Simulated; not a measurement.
## BaMoO3: strain energy, fitted

BaMoO3, Pm-3m, a = 4.060 Å. The structure is a Materials Project entry; whether it is the stable form wasn't checked. The program: PBE, PAW, 420 eV, Γ-centred 10×10×10 mesh on 5 atoms, Gaussian smearing 0.10 eV; no spin polarisation. Series: strain along c alone, the other axes held, atoms fixed by symmetry; x is the strain in per cent. y is the free energy over the unstrained cell, V0 = 13.381 Å³/atom.

| x (%) | y (meV/atom) |
| --- | --- |
| -6.0 | 54.19 |
| -4.0 | 21.76 |
| -2.0 | 5.05 |
| 0.0 | 0.00 |
| 2.0 | 4.34 |
| 4.0 | 16.65 |
| 6.0 | ? |

**Question.** Fit y = c2 x² + c3 x³ to the other rows, turn c2 into a modulus, and predict the missing energy.

**Answer.** Least squares on the rows shown. y = 1.2164 x² − 0.046913 x³. In eV per unit strain² c2 is 12.16; this is C33 with relaxed ions (E = ½ C33 V0 ε²): 2 × 12.16 × 160.2 / (13.381) = 291 GPa. With a term in x⁴ added, the coefficient of x² becomes 1.151, 5 % less, which shows how far this figure hangs on the form. At x = 6.0 the fit asked for gives 33.66 meV/atom. The run gave 35.24 meV/atom, so the fit is 1.58 meV/atom too low, 2.9 % of the span of the series, against an rms of 0.36 meV/atom on the fitted rows. The row lies outside the fitted range. With a term in x⁴ added, a fit to the same known rows predicts 36.85 meV/atom, which misses by about as much or more on the other side: the known rows don't fix the higher terms.

Spin polarisation was left out, and a magnetic state may lie lower.

Symmetry holds off the tilts and polar distortions that many cubic perovskites undergo.

Run times: 7 of the runs behind this (PBE single point; inputs of 5 atoms) needed 9.2 to 20 s of wall time each (median 16 s), on one thread of Intel Xeon Platinum 8259CL (Skylake/Cascade Lake). Launch command: `dft run input.yaml --threads 1 --pin off --max-ram 2560MiB --backend cpu --events-out ev --progress --plain --runs-dir out`. The hosts were shared, so the times are rough. The program was a development build.
